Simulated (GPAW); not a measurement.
Set up this calculation in GPAW 26.7.0, as an ASE script.

* Task: relaxation of cell and atoms
* Functional: PBE
* Potentials or basis: GPAW PAW data sets (gpaw-data 1.2.1)
* Cutoff: 800 eV
* Basis: pw
* k mesh: 7 × 7 × 4
* Occupations: fermi-dirac, width 0.05 eV
* Spin: no spin polarisation
* Maxiter: 150
* Optimizer: BFGS
* Fmax: 0.01 eV/Å
* Max steps: 100
* Convergence: density=1e-06 energy=1e-06 eigenstates=1e-10

The system is AlN.

```
CELL_PARAMETERS angstrom
3.11300 0.00000 0.00000
-1.55650 2.69594 0.00000
0.00000 0.00000 4.98100
ATOMIC_POSITIONS crystal
Al 0.66667 0.33333 0.50000
Al 0.33333 0.66667 0.00000
N 0.66667 0.33333 0.88000
N 0.33333 0.66667 0.38000
```

The input as run:

run.py

```python
from ase.filters import FrechetCellFilter
from ase.io import write
from ase.optimize import BFGS
from ase.spacegroup import crystal
from gpaw import GPAW, PW

# Al 2b
# N 2b
atoms = crystal(['Al', 'N'],
                basis=[[0.6666666667, 0.3333333333, 0.5],
                       [0.6666666667, 0.3333333333, 0.88]],
                spacegroup=186, setting=1,  # P6_3mc
                cellpar=[3.113, 3.113, 4.981, 90.0, 90.0, 120.0],
                primitive_cell=True)

calc = GPAW(mode=PW(800),
            xc='PBE',
            kpts={'size': (7, 7, 4), 'gamma': True},
            occupations={'name': 'fermi-dirac', 'width': 0.05},
            nbands=18,
            convergence={'density': 1e-06, 'energy': 1e-06, 'eigenstates': 1e-10},
            maxiter=150,
            txt='gpaw.txt')
atoms.calc = calc
opt = BFGS(FrechetCellFilter(atoms), trajectory='relax.traj', logfile='-')
done = opt.run(fmax=0.01, steps=100)
calc.write('gs.gpw')
write('result.traj', atoms)
print('Converged:', done)
print('Cell:', atoms.cell.cellpar().round(4))
print('Volume:', round(atoms.get_volume(), 4))
print(atoms.get_scaled_positions().round(5))
```

Potentials or basis: GPAW PAW data sets (gpaw-data 1.2.1), pw.

Launch:

```console
$ OMP_NUM_THREADS=1 python run.py
```

It gave:

The relaxed volume is 10.69 Å³/atom and the relaxed cell is a = 3.135 Å, b = 3.135 Å, c = 5.022 Å, α = 90.00°, β = 90.00°, γ = 120.00°. The space group after relaxing (to 0.05 Å) is P6_3mc (No. 186). The energy gained by relaxing is 4.6 meV/atom. The ionic steps are 6, the pressure after relaxing is 0.0 GPa and the largest force after relaxing is 0.005 eV/Å. The band gap on the k mesh is 4.01 eV, direct.

Caveat: the real-space grid changes only in steps as the cell moves.

Wall time 2.1 min on 1 thread of Arm Neoverse V1, with other jobs on the host, peak memory 0.26 GiB.
